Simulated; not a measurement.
The system is GdNi.

```xyz
4
Lattice="1.8890 -5.1825 0.0000 1.8890 5.1825 0.0000 0.0000 0.0000 4.2210" Properties=species:S:1:pos:R:3 pbc="T T T"
Gd    1.8890    3.7314    3.1658
Gd    1.8890   -3.7314    1.0553
Ni    1.8890    0.7463    3.1658
Ni    1.8890   -0.7463    1.0553
```

Base run:

```yaml
Program: an electronic-structure code
Functional: RPBE
Potentials_or_basis: built-in PAW
Cutoff: "420 eV (not typed: the program's choice for these potentials)"
k_mesh: 8 × 8 × 6
Occupations: fermi-dirac, width 0.05 eV
Spin: collinear spin, ferromagnetic start
Starting_moments: "[7.0, 7.0, 1.0, 1.0] μB"
```

Its results: band gap on the k mesh none (metal or under the smearing width); pressure 2.6 GPa; net moment 14.46 μB per cell; site moments Gd +7.00; Ni -0.04 μB; largest force 0.058 eV/Å.

**Question.** The run is repeated on the same cell with these changes: functional from RPBE to revPBE. What comes out?

**Answer.** Band gap on the k mesh none (metal or under the smearing width); pressure 1.8 GPa; net moment 14.45 μB per cell; site moments Gd +7.00; Ni -0.03 μB; largest force 0.076 eV/Å.

Caveats: spin-orbit coupling is left out, which moves the levels of the heavy elements; without U or exact exchange the f levels are misplaced, which can close gaps and shift moments and volumes; the PAW data sets come from PBE, with cores solved anew for the run's functional, which leaves a small shift of forces and pressure.

Wall times with 4 atoms in the input: RPBE band structure, 27 s; revPBE band structure, 29 s. They ran on 2 threads of Intel Xeon 6975P-C (Granite Rapids). Launch command: `dft run input.yaml --threads 2 --pin off --max-ram 5632MiB --backend cpu --events-out ev --progress --plain --runs-dir out`. This isn't a like-for-like benchmark. The hosts were shared with other jobs. The program was a development build.
